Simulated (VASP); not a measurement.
# Fe (Im-3m) in VASP: notebook, part 2 of 3

VASP 6.6.1. Earlier steps stand in the parts before.

## Step 3: Band structure, PBEsol+rVV10+U, collinear spin, ferromagnetic start

The input, INCAR:

```
  PREC = Accurate
  ENCUT = 520
  EDIFF = 1E-6
  ISMEAR = 0
  SIGMA = 0.01
  LREAL = F
  LASPH = T
  NELM = 120
  ALGO = Normal
  ISIF = 2
  LWAVE = F
  LCHARG = F
  ISPIN = 2
  MAGMOM = 3
  LORBIT = 11
  LMAXMIX = 4
  LDAU = T
  LDAUTYPE = 2
  LDAUL = 2
  LDAUU = 3.5
  LDAUJ = 0
  LDAUPRINT = 1
  GGA = PS
  LUSE_VDW = T
  IVDW_NL = 2
  BPARAM = 20.0
  CPARAM = 0.0093
  NBANDS = 14
```

The input, KPOINTS:

```
Automatic mesh
0
Gamma
  13 13 13
```

The input, POSCAR:

```
Fe
1.0
   -1.4430000000      1.4430000000      1.4430000000
    1.4430000000     -1.4430000000      1.4430000000
    1.4430000000      1.4430000000     -1.4430000000
Fe
1
Direct
    0.0000000000      0.0000000000      0.0000000000
```

The input, KPOINTS_OPT:

```
path GHNGPH,PN
10
line-mode
reciprocal
 0.0000000000  0.0000000000  0.0000000000  G
 0.5000000000 -0.5000000000  0.5000000000  H

 0.5000000000 -0.5000000000  0.5000000000  H
 0.0000000000  0.0000000000  0.5000000000  N

 0.0000000000  0.0000000000  0.5000000000  N
 0.0000000000  0.0000000000  0.0000000000  G

 0.0000000000  0.0000000000  0.0000000000  G
 0.2500000000  0.2500000000  0.2500000000  P

 0.2500000000  0.2500000000  0.2500000000  P
 0.5000000000 -0.5000000000  0.5000000000  H

 0.2500000000  0.2500000000  0.2500000000  P
 0.0000000000  0.0000000000  0.5000000000  N
```

Potentials or basis: VASP PAW PBE potentials, release 64 (Fe).

Launch:

```bash
$ cat potpaw_PBE.64/Fe/POTCAR > POTCAR
$ mpirun -np 1 vasp_std > vasp.out
```

Run time: 38 s. Hardware: 1 thread of Intel Xeon Platinum 8488C (Sapphire Rapids), shared host; peak memory 0.2 GiB.

The run converged. Its results:

- Free energy: -6.0716 eV
- Pressure: 0.5 GPa
- Band gap along the path: none (metal or under the smearing width)
- Net moment: 2.91 μB per cell
- Site moments: Fe +2.98 μB
- Valence electrons inside the program's atomic spheres: Fe 7.19

Levels at the corners of the path, in eV from the Fermi level:
Spin up:
| point | band 2 | band 3 | band 4 | band 5 | band 6 | band 7 | band 8 | band 9 |
| --- | --- | --- | --- | --- | --- | --- | --- | --- |
| Γ | -4.21 | -4.21 | -4.21 | -3.00 | -3.00 | 24.17 | 24.17 | 24.17 |
| H | -6.28 | -2.01 | -2.01 | -2.01 | 9.15 | 9.15 | 9.15 | 13.28 |
| H | -6.28 | -2.01 | -2.01 | -2.01 | 9.15 | 9.15 | 9.15 | 13.28 |
| N | -5.16 | -2.97 | -2.86 | -1.78 | 0.21 | 5.71 | 17.58 | 18.90 |
| N | -5.16 | -2.97 | -2.86 | -1.78 | 0.21 | 5.71 | 17.58 | 18.90 |
| Γ | -4.21 | -4.21 | -4.21 | -3.00 | -3.00 | 24.17 | 24.17 | 24.17 |
| Γ | -4.21 | -4.21 | -4.21 | -3.00 | -3.00 | 24.17 | 24.17 | 24.17 |
| P | -4.79 | -4.79 | -2.83 | -2.83 | 7.27 | 7.27 | 7.27 | 9.72 |
| P | -4.79 | -4.79 | -2.83 | -2.83 | 7.27 | 7.27 | 7.27 | 9.72 |
| H | -6.28 | -2.01 | -2.01 | -2.01 | 9.15 | 9.15 | 9.15 | 13.28 |
| P | -4.79 | -4.79 | -2.83 | -2.83 | 7.27 | 7.27 | 7.27 | 9.72 |
| N | -5.16 | -2.97 | -2.86 | -1.78 | 0.21 | 5.71 | 17.58 | 18.90 |
Spin down:
```csv
point,band 1,band 2,band 3,band 4,band 5,band 6
Γ,-8.23,0.44,0.44,0.44,2.71,2.71
H,-1.94,-1.94,3.03,3.03,3.03,9.56
H,-1.94,-1.94,3.03,3.03,3.03,9.56
N,-2.98,-0.82,0.34,2.49,2.98,3.33
N,-2.98,-0.82,0.34,2.49,2.98,3.33
Γ,-8.23,0.44,0.44,0.44,2.71,2.71
Γ,-8.23,0.44,0.44,0.44,2.71,2.71
P,-1.23,-1.23,-1.23,3.03,3.03,9.32
P,-1.23,-1.23,-1.23,3.03,3.03,9.32
H,-1.94,-1.94,3.03,3.03,3.03,9.56
P,-1.23,-1.23,-1.23,3.03,3.03,9.32
N,-2.98,-0.82,0.34,2.49,2.98,3.33
```

Eigenvalues of the final occupation matrices:
```
    site  spin  trace               eigenvalues
site 1 d     1   4.66  0.93 0.93 0.93 0.94 0.94
site 1 d     2   1.55  0.22 0.22 0.37 0.37 0.37
```

Caveat: the PAW data sets were made with another functional, which shifts forces and pressure a little; pairwise dispersion overbinds metals, which lowers pressure and volume; the U is typed as a test and isn't derived for this compound.

## Step 4: Density of states, r2SCAN+D3(BJ)+U, collinear spin, ferrimagnetic start

This run uses another cell than the first one: it holds 2 atoms, not 1.

The input, INCAR:

```
PREC = Accurate ; ENCUT = 500
EDIFF = 1E-6 ; ISMEAR = -5
SIGMA = 0.05 ; LREAL = F
LASPH = T ; NELM = 120
ALGO = Normal ; ISIF = 2
LWAVE = F ; LCHARG = F
ISPIN = 2 ; MAGMOM = 3 -1.5
LORBIT = 11 ; LMAXMIX = 4
LDAU = T ; LDAUTYPE = 2
LDAUL = 2 ; LDAUU = 8
LDAUJ = 0 ; LDAUPRINT = 1
METAGGA = R2SCAN ; LMIXTAU = T
IVDW = 12 ; VDW_S6 = 1.0
VDW_S8 = 0.78981345 ; VDW_A1 = 0.49484001
VDW_A2 = 5.73083694 ; AMIX = 0.6
NEDOS = 1001
```

The input, KPOINTS:

```
Automatic mesh
0
Gamma
  9 9 9
```

The input, POSCAR:

```
Fe
1.0
    2.8860000000      0.0000000000      0.0000000000
    0.0000000000      2.8860000000      0.0000000000
    0.0000000000      0.0000000000      2.8860000000
Fe
2
Direct
    0.0000000000      0.0000000000      0.0000000000
    0.5000000000      0.5000000000      0.5000000000
```

Potentials or basis: VASP PAW PBE potentials, release 64 (Fe).

Launch:

```bash
$ cat potpaw_PBE.64/Fe/POTCAR > POTCAR
$ mpirun -np 1 vasp_std > vasp.out
```

OUTCAR:

```text
PREC = Accurate
   ENCUT = 500
   EDIFF = 1E-6
   ISMEAR = -5
   LREAL = F
   LASPH = T
   NELM = 120
   ISIF = 2
   ISPIN = 2
   LORBIT = 11
   METAGGA = R2SCAN
   IVDW = 12
   AMIX = 0.6
 IVDW          = 12

 ion  position               nearest neighbor table
   1  0.000  0.000  0.000-   2 2.50   2 2.50   2 2.50   2 2.50   2 2.50   2 2.50   2 2.50   2 2.50

   2  0.500  0.500  0.500-   1 2.50   1 2.50   1 2.50   1 2.50   1 2.50   1 2.50   1 2.50   1 2.50

  LATTYP: Found a simple cubic cell.
 ALAT       =     2.8860000000

  Lattice vectors:

 A1 = (   2.8860000000,   0.0000000000,   0.0000000000)
 A2 = (   0.0000000000,   2.8860000000,   0.0000000000)
 A3 = (   0.0000000000,   0.0000000000,   2.8860000000)

Analysis of symmetry for initial positions (statically):
=====================================================================
 Subroutine PRICEL returns following result:

  LATTYP: Found a body centered cubic cell.
 ALAT       =     2.8860000000

  Lattice vectors:

 A1 = (   1.4430000000,   1.4430000000,  -1.4430000000)
 A2 = (  -1.4430000000,   1.4430000000,   1.4430000000)
 A3 = (   1.4430000000,  -1.4430000000,   1.4430000000)

   2 primitive cells build up your supercell.

 Routine SETGRP: Setting up the symmetry group for a
 simple cubic supercell.

 Subroutine GETGRP returns: Found 48 space group operations
 (whereof 48 operations were pure point group operations)
 out of a pool of 48 trial point group operations.

The static configuration has the point symmetry O_h .

Analysis of symmetry for dynamics (positions and initial velocities):
=====================================================================
 Subroutine PRICEL returns following result:

  LATTYP: Found a body centered cubic cell.
 ALAT       =     2.8860000000

  Lattice vectors:

 A1 = (   1.4430000000,   1.4430000000,  -1.4430000000)
[... 255 lines left out ...]
  ext. energy  EPLUGINS =         0.00000000
  ---------------------------------------------------
  free energy    TOTEN  =       -18.51482119 eV

  energy without entropy =      -18.51482119  energy(sigma->0) =      -18.51482119

 E-fermi :   6.6184     XC(G=0): -13.5856

 val. band max:        6.7774291823   @ k =   0.4444   0.4444   0.4444
 cond. band min:       6.5311208740   @ k =   0.2222   0.2222   0.2222
 fundamental gap:     -0.2463083083
 Fermi energy:         6.6184111343

 spin component 1

 k-point     1 :       0.0000    0.0000    0.0000
  band No.  band energies     occupation
      1      -3.0501      1.00000
      2      -3.0499      1.00000
      3      -2.9975      1.00000
      4      -0.5908      1.00000
      5      -0.5908      1.00000
      6      -0.5907      1.00000
      7       2.9529      1.00000
      8       2.9563      1.00000
      9      13.0156      0.00000
     10      13.0156      0.00000
     11      13.0252      0.00000
     12      15.9067      0.00000
[... 745 lines left out ...]
      2      -0.1314      1.00000
      3      -0.0109      1.00000
      4       0.1234      1.00000
      5       1.3753      1.00000
      6       3.3213      1.00000
      7       4.8084      1.00000
      8       5.7946      1.00505
      9       7.2276     -0.00311
     10       7.6954      0.00000
     11       9.6567      0.00000
     12      12.6519      0.00000
     13      14.2868      0.00000

 [... further k-points ...]

------------------------ aborting loop because EDIFF is reached ----------------------------------------

 Edisp (eV)   -0.31684

 E8    (eV) :    -0.1114

  FORCE on cell =-STRESS in cart. coord.  units (eV):
  Direction    XX          YY          ZZ          XY          YZ          ZX
  --------------------------------------------------------------------------------------
  -------------------------------------------------------------------------------------
  Total       4.23413     4.23413     4.23413    -0.00000     0.00000    -0.00000
  in kB     282.21847   282.21847   282.21847    -0.00000     0.00000    -0.00000
  external pressure =      282.22 kB  Pullay stress =        0.00 kB

 VOLUME and BASIS-vectors are now :
 -----------------------------------------------------------------------------
  energy-cutoff  :      500.00
  volume of cell :       24.04
      direct lattice vectors                 reciprocal lattice vectors
     2.886000000  0.000000000  0.000000000     0.346500347  0.000000000  0.000000000
     0.000000000  2.886000000  0.000000000     0.000000000  0.346500347  0.000000000
     0.000000000  0.000000000  2.886000000     0.000000000  0.000000000  0.346500347

 POSITION                                       TOTAL-FORCE (eV/Angst)
 -----------------------------------------------------------------------------------
      0.00000      0.00000      0.00000         0.000000      0.000000      0.000000
      1.44300      1.44300      1.44300         0.000000      0.000000      0.000000
 -----------------------------------------------------------------------------------
    total drift:                                0.000000      0.000000     -0.000000

  FREE ENERGIE OF THE ION-ELECTRON SYSTEM (eV)
  ---------------------------------------------------
  free  energy   TOTEN  =       -18.8316566246 eV

  energy  without entropy=      -18.8316566246  energy(sigma->0) =      -18.83165662

 total charge

# of ion       s       p       d       tot
------------------------------------------
    1        0.515   0.458   6.237   7.210
    2        0.468   0.561   6.470   7.498
--------------------------------------------------
tot          0.983   1.018  12.707  14.709

 magnetization (x)

# of ion       s       p       d       tot
------------------------------------------
    1        0.064  -0.047   3.432   3.448
    2       -0.103  -0.134  -2.905  -3.142
--------------------------------------------------
tot         -0.039  -0.182   0.527   0.306
```

OSZICAR:

```text
N       E                     dE             d eps       ncg     rms          rms(c)
DAV:   1     0.877267131176E+02    0.87727E+02   -0.75028E+03  1868   0.154E+03
DAV:   2    -0.145413909358E+02   -0.10227E+03   -0.96122E+02  1820   0.274E+02
[... 28 lines left out ...]
DAV:  31    -0.185147670259E+02   -0.15867E-04   -0.36498E-07  1055   0.981E-03    0.238E-03
DAV:  32    -0.185147924188E+02   -0.25393E-04   -0.23531E-07   920   0.107E-02    0.168E-03
DAV:  33    -0.185148126739E+02   -0.20255E-04   -0.13405E-07  1030   0.639E-03    0.125E-03
DAV:  34    -0.185148188602E+02   -0.61863E-05   -0.91163E-08   920   0.742E-03    0.101E-03
DAV:  35    -0.185148208785E+02   -0.20184E-05   -0.44982E-08   940   0.411E-03    0.381E-04
DAV:  36    -0.185148211896E+02   -0.31103E-06   -0.14782E-08   920   0.174E-03
   1 F= -.18831657E+02 E0= -.18831657E+02  d E =0.000000E+00  mag=     0.2143
```

stdout:

```text
POSCAR found type information on POSCAR Fe
 POSCAR found :  1 types and       2 ions
 scaLAPACK will be used
 -----------------------------------------------------------------------------
|                                                                             |
[... 23 lines left out ...]
|     occupations, so forces and stress will be inaccurate. We suggest        |
|     using a different smearing scheme ISMEAR = 1 or 2 for metals in         |
|     relaxations.                                                            |
|                                                                             |
 -----------------------------------------------------------------------------
```

It took 3.5 min on 1 thread of Intel Xeon Platinum 8375C at 2.90GHz (Ice Lake), shared host; peak memory 0.17 GiB.

Results:

- Free energy: -18.8317 eV
- Pressure: 28.2 GPa
- Band gap on the k mesh: none (metal or under the smearing width)
- Net moment: 0.21 μB per cell
- Site moments: Fe +3.45, -3.14 μB
- Valence electrons inside the program's atomic spheres: Fe 7.21, 7.50
- Dispersion energy per atom: -0.158 eV

States per cell in windows of 0.5 eV (zero at the Fermi level; states under -8 eV left out):
```tsv
from (eV)	up	down	Fe2_d_down	Fe1_d_down	Fe2_d_up	Fe1_d_up	Fe1_p_up	Fe2_p_down
-8.0	1.50	0.37	0.22	0.01	0.02	1.41	0.00	0.01
-7.5	0.89	0.59	0.43	0.01	0.01	0.84	0.00	0.01
-7.0	0.08	1.56	1.33	0.06	0.00	0.04	0.00	0.01
-6.5	0.08	1.50	1.34	0.06	0.01	0.02	0.01	0.01
-6.0	0.09	0.66	0.56	0.02	0.01	0.02	0.01	0.01
-5.5	0.08	0.33	0.25	0.01	0.01	0.01	0.01	0.02
-5.0	0.09	0.36	0.26	0.01	0.02	0.01	0.01	0.02
-4.5	0.11	0.13	0.04	0.01	0.04	0.01	0.01	0.02
-4.0	0.51	0.14	0.04	0.02	0.39	0.05	0.01	0.02
-3.5	0.82	0.15	0.03	0.04	0.54	0.09	0.02	0.02
-3.0	0.46	0.11	0.02	0.04	0.30	0.03	0.02	0.01
-2.5	0.27	0.20	0.03	0.08	0.18	0.01	0.02	0.03
-2.0	0.19	0.41	0.06	0.18	0.12	0.01	0.02	0.06
-1.5	0.04	0.34	0.04	0.18	0.01	0.00	0.01	0.04
-1.0	0.02	0.41	0.04	0.26	0.01	0.00	0.01	0.04
-0.5	0.15	0.54	0.03	0.42	0.06	0.00	0.03	0.03
0.0	0.25	0.59	0.04	0.45	0.09	0.01	0.05	0.03
0.5	0.23	0.63	0.06	0.49	0.08	0.01	0.05	0.02
1.0	0.19	0.28	0.04	0.17	0.07	0.01	0.04	0.02
1.5	0.21	0.23	0.04	0.12	0.08	0.02	0.04	0.02
2.0	0.18	0.16	0.03	0.07	0.07	0.02	0.03	0.01
2.5	0.15	0.78	0.10	0.50	0.06	0.01	0.03	0.01
3.0	0.13	0.24	0.04	0.13	0.06	0.01	0.02	0.01
3.5	0.17	0.11	0.02	0.06	0.09	0.01	0.03	0.00
4.0	0.16	0.06	0.01	0.03	0.09	0.01	0.02	0.00
4.5	0.44	0.02	0.01	0.01	0.28	0.05	0.03	0.00
5.0	0.63	0.01	0.00	0.00	0.45	0.06	0.04	0.00
5.5	0.64	0.05	0.00	0.05	0.44	0.10	0.01	0.00
6.0	0.56	0.78	0.01	0.66	0.42	0.07	0.01	0.03
6.5	0.14	0.13	0.00	0.08	0.06	0.04	0.01	0.01
7.0	0.14	0.24	0.03	0.11	0.04	0.04	0.00	0.02
7.5	0.14	0.27	0.04	0.10	0.05	0.04	0.01	0.03
```

Eigenvalues of the final occupation matrices:
```csv
site,spin,trace,eigenvalues
site 1 d,1,4.85,0.96 0.96 0.96 0.98 0.98
site 1 d,2,1.41,0.02 0.02 0.45 0.45 0.45
site 2 d,1,1.79,0.03 0.03 0.03 0.86 0.86
site 2 d,2,4.71,0.92 0.92 0.92 0.97 0.97
```

Caveat: the pressure on the cell as given is tens of GPa; the PAW data sets were made with another functional, which shifts forces and pressure a little; pairwise dispersion overbinds metals, which lowers pressure and volume; the U is typed as a test and isn't derived for this compound; tetrahedron occupations give inexact forces and stress in metals.

[end of part 2 of 3]
